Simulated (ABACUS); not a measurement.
# TiPt (Pm-3m) in ABACUS: a series of runs

One crystal, TiPt, is run at these levels: PBE; tasks: equation of state.

Everything below comes from runs of ABACUS 3.10.1. Logs are shortened: lines on timing, memory, paths and dates and some standing lists are left out, and cuts for length are marked.

**1. The structure**

It takes space group Pm-3m (No. 221, cubic). Conventional cell: a = 3.192 Å, b = 3.192 Å, c = 3.192 Å, α = 90.00°, β = 90.00°, γ = 90.00°. Pt (site symmetry m-3m) is surrounded by 8 Ti at 2.76 Å. Ti (site symmetry m-3m) has 8 Pt at 2.76 Å as nearest neighbours.

**2. Equation of state, PBE, 15.29 Å³/atom (volume scaled by 0.94)**

File INPUT:

```
INPUT_PARAMETERS
suffix              TiPt
calculation         scf
basis_type          lcao
pseudo_dir          ./
orbital_dir         ./
symmetry            1
dft_functional      pbe
ecutwfc             100
pseudo_rcut         10
nspin               1
nbands              19
ks_solver           genelpa
smearing_method     fd
smearing_sigma      0.00367493
scf_thr             1e-07
scf_nmax            100
mixing_type         broyden
mixing_beta         0.7
cal_force           1
cal_stress          1
out_mul             1
```

File STRU:

```
ATOMIC_SPECIES
Pt 195.0840 Pt.upf
Ti 47.8670 Ti.upf

NUMERICAL_ORBITAL
Pt_confined-atom_7au_2s1p1d.orb
Ti_confined-atom_7au_2s1p1d.orb

LATTICE_CONSTANT
1.8897261246

LATTICE_VECTORS
3.1268388590 0.0000000000 0.0000000000
0.0000000000 3.1268388590 0.0000000000
0.0000000000 0.0000000000 3.1268388590

ATOMIC_POSITIONS
Direct

Pt
0.0
1
0.0000000000 0.0000000000 0.0000000000 1 1 1

Ti
0.0
1
0.5000000000 0.5000000000 0.5000000000 1 1 1
```

File KPT:

```
K_POINTS
0
Gamma
8 8 8 0 0 0
```

Potentials or basis: PseudoDojo NC SR 0.4.1 PBE standard, SZ LCAO (the cutoffs set its grid).

The run is started by

```
> OMP_NUM_THREADS=1 mpirun -np 4 abacus > log
```

running log:

```text
ABACUS v3.10.1

               Atomic-orbital Based Ab-initio Computation at UStc

 ------------------------------------------------------------------------------------

 READING GENERAL INFORMATION
                           global_out_dir = OUT.TiPt/
                           global_in_card = INPUT
                               pseudo_dir = ./
                              orbital_dir = ./
                                    DSIZE = 4
                                    GSIZE = 1

 READING UNITCELL INFORMATION
                                    ntype = 2
                  lattice constant (Bohr) = 1.88973
              lattice constant (Angstrom) = 1

 READING ATOM TYPE 1
                               atom label = Pt
                      L=0, number of zeta = 2
                      L=1, number of zeta = 1
                      L=2, number of zeta = 1
             number of atom for this type = 1

 READING ATOM TYPE 2
                               atom label = Ti
                      L=0, number of zeta = 2
                      L=1, number of zeta = 1
                      L=2, number of zeta = 1
             number of atom for this type = 1

                        TOTAL ATOM NUMBER = 2
DIRECT COORDINATES
    atom                   x                   y                   z     mag                  vx                  vy                  vz
taud_Pt1            0.0000000000        0.0000000000        0.0000000000  0.0000        0.0000000000        0.0000000000        0.0000000000
taud_Ti1            0.5000000000        0.5000000000        0.5000000000  0.0000        0.0000000000        0.0000000000        0.0000000000

                          Volume (Bohr^3) = 206.307
                             Volume (A^3) = 30.5714

 Lattice vectors: (Cartesian coordinate: in unit of a_0)
             +3.12684                  +0                  +0
                   +0            +3.12684                  +0
                   +0                  +0            +3.12684
 Reciprocal vectors: (Cartesian coordinate: in unit of 2 pi/a_0)
            +0.319812                  -0                  +0
                   -0           +0.319812                  -0
                   +0                  -0           +0.319812
 The esolver type has been set to : ksdft_lcao

                PAO radial cut off (Bohr) = 10

 Read in pseudopotential file is Pt.upf
                     pseudopotential type = NC
          exchange-correlation functional = PBE
                 nonlocal core correction = 1
                        valence electrons = 18
                                     lmax = 3
                           number of zeta = 4
                     number of projectors = 8
                           L of projector = 0
                           L of projector = 0
                           L of projector = 1
                           L of projector = 1
                           L of projector = 2
                           L of projector = 2
                           L of projector = 3
                           L of projector = 3
                PAO radial cut off (Bohr) = 10

 Read in pseudopotential file is Ti.upf
                     pseudopotential type = NC
          exchange-correlation functional = PBE
                 nonlocal core correction = 1
                        valence electrons = 12
                                     lmax = 2
                           number of zeta = 4
                     number of projectors = 6
                           L of projector = 0
                           L of projector = 0
                           L of projector = 1
                           L of projector = 1
                           L of projector = 2
                           L of projector = 2
     initial pseudo atomic orbital number = 20

 SETUP THE ELECTRONS NUMBER
            electron number of element Pt = 18
      total electron number of element Pt = 18
            electron number of element Ti = 12
      total electron number of element Ti = 12
            AUTOSET number of electrons:  = 30
                           occupied bands = 15
                                   NLOCAL = 20
                                   NBANDS = 19
                                   NBANDS = 19
                                   NLOCAL = 20

%%%%%%%%%%%%%%%%%%%%%%%%%%%%%%%%%%%%%%%%%%%%%%%%%%%%%%%%%%%%%%%%%%%%%%%%%%%%%%%%%%%%%%%%%%%%%%%%%%%%%%%%%%
 Warning: the number of valence electrons in pseudopotential > 10 for Pt: [Xe] 4f14 5d9 6s1
 Warning: the number of valence electrons in pseudopotential > 4 for Ti: [Ar] 3d2 4s2
 Pseudopotentials with additional electrons can yield (more) accurate outcomes, but may be less efficient.
 If you're confident that your chosen pseudopotential is appropriate, you can safely ignore this warning.
%%%%%%%%%%%%%%%%%%%%%%%%%%%%%%%%%%%%%%%%%%%%%%%%%%%%%%%%%%%%%%%%%%%%%%%%%%%%%%%%%%%%%%%%%%%%%%%%%%%%%%%%%%
[... 70 lines left out ...]
                       right hand lattice = 1
(for k-lattice: )
                             BRAVAIS TYPE = 1
                     BRAVAIS LATTICE NAME = 01. Cubic P (simple)
                                    ibrav = 1
                       right hand lattice = 1
                        ROTATION MATRICES = 48
                               nkstot_ibz = 35
K-POINTS REDUCTION ACCORDING TO SYMMETRY
     IBZ    DIRECT_X    DIRECT_Y    DIRECT_Z  WEIGHT  ibz2bz
       1  0.00000000  0.00000000  0.00000000  0.0020       0
       2  0.12500000  0.00000000  0.00000000  0.0117       1
       3  0.25000000  0.00000000  0.00000000  0.0117       2
       4  0.37500000  0.00000000  0.00000000  0.0117       3
       5  0.50000000  0.00000000  0.00000000  0.0059       4
       6  0.12500000  0.12500000  0.00000000  0.0234       9
[... 22 lines left out ...]
      29  0.37500000  0.37500000  0.25000000  0.0469     155
      30  0.50000000  0.37500000  0.25000000  0.0469     156
[... 5 further k points ...]

                               nkstot now = 35
[... K-POINTS DIRECT COORDINATES: 35 rows ...]

           k-point number in this process = 35
       minimum distributed K point number = 35
[... stars of the k points ...]

[... K-POINTS CARTESIAN COORDINATES: 35 rows ...]

[... K-POINTS DIRECT COORDINATES: 35 rows ...]

 SETUP PLANE WAVES FOR WAVE FUNCTIONS
     energy cutoff for wavefunc (unit:Ry) = 100
              fft grid for wave functions = [ 40, 40, 40 ]
                    number of plane waves = 4553
                         number of sticks = 333

 PARALLEL PW FOR WAVE FUNCTIONS
     PROC   COLUMNS(POT)             PW
        1             84           1140
        2             83           1137
        3             83           1139
        4             83           1137
 --------------- sum -------------------
        4            333           4553

 SET NONLOCAL PSEUDOPOTENTIAL PROJECTORS
 SET NONLOCAL PSEUDOPOTENTIAL PROJECTORS
 max number of nonlocal projetors among all species is 8

 -------------------------------------------
 SELF-CONSISTENT
 -------------------------------------------

 SETUP SEARCHING RADIUS FOR PROGRAM TO SEARCH ADJACENT ATOMS
                  longest orb rcut (Bohr) = 7
   longest nonlocal projector rcut (Bohr) = 1.94
                     search radius (Bohr) = 17.9
              searching radius is (Bohr)) = 17.9
         searching radius unit is (Bohr)) = 1.89
                         PeriodicBoundary = 1
                        Radius(unit:lat0) = 9.46
                                   glayer = [ 5, 5, 5 ]
                             glayer_minus = [ 4, 4, 4 ]

Find the coordinate range of the input atom(unit:lat0).
                                  min_tau = [ -12.5, -12.5, -12.5 ]
                                  max_tau = [ 14.1, 14.1, 14.1 ]
                                BoxNumber = [ 9, 9, 9 ]

 SETUP EXTENDED REAL SPACE GRID FOR GRID INTEGRATION
                          real space grid = [ 40, 40, 40 ]
                 big cell numbers in grid = [ 8, 8, 8 ]
             meshcell numbers in big cell = [ 5, 5, 5 ]
                        extended fft grid = [ 10, 10, 10 ]
                dimension of extened grid = [ 29, 29, 29 ]
                            UnitCellTotal = 125
              Atom number in sub-FFT-grid = 2
    Local orbitals number in sub-FFT-grid = 20
                                ParaV.nnr = 7450
                                 init_chg = atomic

 LCAO ALGORITHM --------------- ION=   1  ELEC=   1--------------------------------

 Density error is 0.0340405793414
----------------------------------------------------------
     Energy           Rydberg                 eV
----------------------------------------------------------
 E_KohnSham     -379.6745135604      -5165.7367697991
 E_Harris       -379.9479315463      -5169.4568123436
 E_Fermi        1.5420006893         20.9799956941
----------------------------------------------------------
[... 91 lines left out ...]
 Density error is 1.71206996757e-08
----------------------------------------------------------
     Energy           Rydberg                 eV
----------------------------------------------------------
 E_KohnSham     -379.7715155109      -5167.0565490438
 E_KS(sigma->0) -379.7706602260      -5167.0449122953
 E_Harris       -379.7715148472      -5167.0565400141
 E_band         -17.6877231366       -240.6538193046
 E_one_elec     -98.1946293212       -1336.0064717669
 E_Hartree      67.5046934018        918.4484720074
 E_xc           -65.7275833323       -894.2696490891
 E_Ewald        -283.3522856893      -3855.2056266982
 E_entropy(-TS) -0.0017105699        -0.0232734970
 E_descf        0.0000000000         0.0000000000
 E_exx          0.0000000000         0.0000000000
 E_Fermi        1.5930497312         21.6745535411
----------------------------------------------------------

 charge density convergence is achieved
 final etot is -5167.056549 eV
 EFERMI = 21.674553541 eV

 STATE ENERGY(eV) AND OCCUPATIONS    NSPIN == 1
 1/35 kpoint (Cartesian) = 0.0000 0.0000 0.0000 (858 pws)
       1       -76.8592     0.00390625
       2       -35.3038     0.00390625
       3       -31.2678     0.00390625
       4       -31.2678     0.00390625
       5       -31.2678     0.00390625
       6       -11.6365     0.00390625
[... 104 lines left out ...]
       6       -11.6864      0.0468750
[... 11 lines left out ...]
      18        23.1623    5.60021e-15
      19        24.0708    7.20593e-23

[... levels at 29 further k points ...]

 correction force for each atom along direction 1 is 2.89585e-14
 correction force for each atom along direction 2 is 4.21300e-14
 correction force for each atom along direction 3 is 2.48833e-14
------------------------------------------------------------------------------------------
 TOTAL-FORCE (eV/Angstrom)
------------------------------------------------------------------------------------------
                       Pt1         0.0000000000         0.0000000000         0.0000000000
                       Ti1         0.0000000000         0.0000000000         0.0000000000
------------------------------------------------------------------------------------------

----------------------------------------------------------------
 TOTAL-STRESS (KBAR)
----------------------------------------------------------------
       163.1255176364        -0.0000000000        -0.0000000000
        -0.0000000000       163.1255176364         0.0000000000
        -0.0000000000         0.0000000000       163.1255176364
----------------------------------------------------------------
 TOTAL-PRESSURE: 163.125518 KBAR

 --------------------------------------------
 !FINAL_ETOT_IS -5167.0565490437811604 eV
 --------------------------------------------
```

Run time: 2.3 s. Hardware: 4 MPI ranks of AMD EPYC 7B13 (Zen 3), shared host; peak memory 0.4 GiB.

These settings aren't checked as converged: the numbers below hold their error.

Results:

* Free energy: -5167.0565 eV
* Pressure: 16.3 GPa
* Band gap on the k mesh: none (metal or under the smearing width)
* Mulliken charges: Pt -0.34; Ti +0.34 e

Caveat: the atomic orbitals were generated for these runs and aren't a published set; Mulliken charges move with the basis; the basis of atomic orbitals isn't converged, which shifts pressures, moduli and gaps.

**3. Equation of state, PBE, 15.61 Å³/atom (volume scaled by 0.96)**

INPUT is that of step 2.

STRU, as its differences from that of step 2:

```diff
@@ -12,5 +12,5 @@
 LATTICE_VECTORS
-3.1268388590 0.0000000000 0.0000000000
-0.0000000000 3.1268388590 0.0000000000
-0.0000000000 0.0000000000 3.1268388590
+3.1488595765 0.0000000000 0.0000000000
+0.0000000000 3.1488595765 0.0000000000
+0.0000000000 0.0000000000 3.1488595765
```

KPT is that of step 2.

Potentials or basis: PseudoDojo NC SR 0.4.1 PBE standard, SZ LCAO (the cutoffs set its grid).

The run is started by

```
> OMP_NUM_THREADS=1 mpirun -np 4 abacus > log
```

Run time: 2.5 s. Hardware: 4 MPI ranks of AMD EPYC 7B13 (Zen 3), shared host; peak memory 0.4 GiB.

The run converged, but some of its settings lie outside the range that counts as converged, so its numbers aren't taken as properties of the crystal.

What came out:

```yaml
Free_energy: -5167.1125 eV
Pressure: 11.3 GPa
Band_gap_on_the_k_mesh: none (metal or under the smearing width)
Mulliken_charges: Pt -0.35; Ti +0.35 e
```

Caveat: the atomic orbitals were generated for these runs and aren't a published set; Mulliken charges move with the basis; the basis of atomic orbitals isn't converged, which shifts pressures, moduli and gaps.

**4. Equation of state, PBE, 15.94 Å³/atom (volume scaled by 0.98)**

INPUT is that of step 3.

STRU, as its differences from that of step 3:

```diff
@@ -12,5 +12,5 @@
 LATTICE_VECTORS
-3.1488595765 0.0000000000 0.0000000000
-0.0000000000 3.1488595765 0.0000000000
-0.0000000000 0.0000000000 3.1488595765
+3.1705765357 0.0000000000 0.0000000000
+0.0000000000 3.1705765357 0.0000000000
+0.0000000000 0.0000000000 3.1705765357
```

KPT is that of step 3.

The run is started by

```
> OMP_NUM_THREADS=1 mpirun -np 4 abacus > log
```

Wall time 2.2 s (4 MPI ranks of AMD EPYC 7B13 (Zen 3), shared host); peak memory 0.4 GiB.

These settings aren't checked as converged: the numbers below hold their error.

What came out:

```
Free energy            : -5167.1490 eV
Pressure               : 6.8 GPa
Band gap on the k mesh : none (metal or under the smearing width)
Mulliken charges       : Pt -0.36; Ti +0.36 e
```

Caveat: the atomic orbitals were generated for these runs and aren't a published set; Mulliken charges move with the basis; the basis of atomic orbitals isn't converged, which shifts pressures, moduli and gaps.

**5. Equation of state, PBE, 16.26 Å³/atom**

INPUT is that of step 4.

STRU, as its differences from that of step 4:

```diff
@@ -12,5 +12,5 @@
 LATTICE_VECTORS
-3.1705765357 0.0000000000 0.0000000000
-0.0000000000 3.1705765357 0.0000000000
-0.0000000000 0.0000000000 3.1705765357
+3.1920000000 0.0000000000 0.0000000000
+0.0000000000 3.1920000000 0.0000000000
+0.0000000000 0.0000000000 3.1920000000
```

KPT is that of step 4.

The run is started by

```
> OMP_NUM_THREADS=1 mpirun -np 4 abacus > log
```

Wall time 2.2 s (4 MPI ranks of AMD EPYC 7B13 (Zen 3), shared host); peak memory 0.4 GiB.

These settings aren't checked as converged: the numbers below hold their error.

Results:

* Free energy: -5167.1684 eV
* Pressure: 2.9 GPa
* Band gap on the k mesh: none (metal or under the smearing width)
* Mulliken charges: Pt -0.36; Ti +0.36 e

Caveat: the atomic orbitals were generated for these runs and aren't a published set; Mulliken charges move with the basis; the basis of atomic orbitals isn't converged, which shifts pressures, moduli and gaps.

**6. Equation of state, PBE, 16.59 Å³/atom (volume scaled by 1.02)**

INPUT is that of step 5.

STRU, as its differences from that of step 5:

```diff
@@ -12,5 +12,5 @@
 LATTICE_VECTORS
-3.1920000000 0.0000000000 0.0000000000
-0.0000000000 3.1920000000 0.0000000000
-0.0000000000 0.0000000000 3.1920000000
+3.2131396889 0.0000000000 0.0000000000
+0.0000000000 3.2131396889 0.0000000000
+0.0000000000 0.0000000000 3.2131396889
```

KPT is that of step 5.

Potentials or basis: PseudoDojo NC SR 0.4.1 PBE standard, SZ LCAO (the cutoffs set its grid).

The run is started by

```
> OMP_NUM_THREADS=1 mpirun -np 4 abacus > log
```

Run time: 2.2 s. Hardware: 4 MPI ranks of AMD EPYC 7B13 (Zen 3), shared host; peak memory 0.4 GiB.

These settings aren't checked as converged: the numbers below hold their error.

Results:

* Free energy: -5167.1727 eV
* Pressure: -0.7 GPa
* Band gap on the k mesh: none (metal or under the smearing width)
* Mulliken charges: Pt -0.37; Ti +0.37 e

Caveat: the atomic orbitals were generated for these runs and aren't a published set; Mulliken charges move with the basis; the basis of atomic orbitals isn't converged, which shifts pressures, moduli and gaps.

**7. Equation of state, PBE, 16.91 Å³/atom (volume scaled by 1.04)**

INPUT is that of step 6.

STRU, as its differences from that of step 6:

```diff
@@ -12,5 +12,5 @@
 LATTICE_VECTORS
-3.2131396889 0.0000000000 0.0000000000
-0.0000000000 3.2131396889 0.0000000000
-0.0000000000 0.0000000000 3.2131396889
+3.2340048170 0.0000000000 0.0000000000
+0.0000000000 3.2340048170 0.0000000000
+0.0000000000 0.0000000000 3.2340048170
```

KPT is that of step 6.

The run is started by

```
> OMP_NUM_THREADS=1 mpirun -np 4 abacus > log
```

Wall time 2 s (4 MPI ranks of AMD EPYC 7B13 (Zen 3), shared host); peak memory 0.4 GiB.

These settings aren't checked as converged: the numbers below hold their error.

What came out:

| Property | Result |
| --- | --- |
| Free energy | -5167.1632 eV |
| Pressure | -3.9 GPa |
| Band gap on the k mesh | none (metal or under the smearing width) |
| Mulliken charges | Pt -0.38; Ti +0.38 e |

Caveat: the atomic orbitals were generated for these runs and aren't a published set; Mulliken charges move with the basis; the basis of atomic orbitals isn't converged, which shifts pressures, moduli and gaps.

**8. Equation of state, PBE, 17.24 Å³/atom (volume scaled by 1.06)**

INPUT is that of step 7.

STRU, as its differences from that of step 7:

```diff
@@ -12,5 +12,5 @@
 LATTICE_VECTORS
-3.2340048170 0.0000000000 0.0000000000
-0.0000000000 3.2340048170 0.0000000000
-0.0000000000 0.0000000000 3.2340048170
+3.2546041292 0.0000000000 0.0000000000
+0.0000000000 3.2546041292 0.0000000000
+0.0000000000 0.0000000000 3.2546041292
```

KPT is that of step 7.

The run is started by

```
> OMP_NUM_THREADS=1 mpirun -np 4 abacus > log
```

Wall time 2.2 s (4 MPI ranks of AMD EPYC 7B13 (Zen 3), shared host); peak memory 0.4 GiB.

The run converged, but some of its settings lie outside the range that counts as converged, so its numbers aren't taken as properties of the crystal.

Results:

```yaml
Free_energy: -5167.1416 eV
Pressure: -6.7 GPa
Band_gap_on_the_k_mesh: none (metal or under the smearing width)
Mulliken_charges: Pt -0.38; Ti +0.38 e
```

Caveat: the atomic orbitals were generated for these runs and aren't a published set; Mulliken charges move with the basis; the basis of atomic orbitals isn't converged, which shifts pressures, moduli and gaps.

**9. Equation of state, PBE**

Potentials or basis: PseudoDojo NC SR 0.4.1 PBE standard, SZ LCAO (the cutoffs set its grid).

This step only gathers the single runs of the series.

The run converged, but some of its settings lie outside the range that counts as converged, so its numbers aren't taken as properties of the crystal.

What came out:

```yaml
Equilibrium_volume: 16.52 Å³/atom
Bulk_modulus: 174 GPa
Pressure_derivative_of_the_bulk_modulus: 4.8
```

Caveat: the atomic orbitals were generated for these runs and aren't a published set; the basis of atomic orbitals isn't converged, which shifts pressures, moduli and gaps.
